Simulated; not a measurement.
**K2Se (Fm-3m): a single-point run**

Wanted: a converged single-point run for K2Se (Fm-3m), and a check of what comes out. The structure is shown as the input types it.

Method: DFT PBE, scalar-relativistic, plane waves, PAW.

1 further run of the same task is left out (it didn't finish). Runs told in other sessions of the task aren't counted.

## (1) The system as given

Symmetry: Fm-3m, No. 225, cubic system. Conventional cell: a = 7.747 Å, b = 7.747 Å, c = 7.747 Å, α = 90.00°, β = 90.00°, γ = 90.00°. Around K (site symmetry -43m) lie 4 Se at 3.35 Å. Se (site symmetry m-3m) is surrounded by 8 K at 3.35 Å.

Coordinates:

```xyz
3
Lattice="0.0000 3.8733 3.8733 3.8733 0.0000 3.8733 3.8733 3.8733 0.0000" Properties=species:S:1:pos:R:3 pbc="T T T"
K     1.9366    1.9366    1.9366
K     5.8099    5.8099    5.8099
Se    0.0000    0.0000    0.0000
```

## (2) The calculation

The input, input.yaml:

```yaml
crystal:
  lattice:
    - [0.0, 3.8732692677, 3.8732692677]
    - [3.8732692677, 0.0, 3.8732692677]
    - [3.8732692677, 3.8732692677, 0.0]
  atoms:
    - { symbol: K, position: [0.25, 0.25, 0.25] }
    - { symbol: K, position: [0.75, 0.75, 0.75] }
    - { symbol: Se, position: [0.0, 0.0, 0.0] }
basis:
  ecutwfc: 420
  ecutrho_ratio: 4
kpoints:
  mp_grid: { grid: [8, 8, 8] }
hamiltonian:
  xc: pbe
scf:
  occupations: { method: gaussian, width: 1.0 }
  max_iter: 75
output:
  forces: true
  stress: true
```

Run with:

```bash
$ dft run input.yaml --threads 2 --pin off --max-ram 2662MiB --backend cpu --events-out ev --progress --plain --runs-dir out
```

Q: Will this input give a usable result? If not, why, and what should change?

The program finished normally. That alone doesn't make the input a sound one.

In the input, scf.occupations.width is 1.0. Occupations are smeared over electronvolts, wider than many features of the bands.

Run again and compare: set scf.occupations.width to 0.05.

Time and hardware: of two timed runs behind this (inputs of 3 atoms), the shorter took 1.5 s of wall time and the longer 1.6 s, on 2 threads of Arm Neoverse V2. Among them: PBE single point, 1.6 s. The hosts were shared with other jobs. The program was a development build.
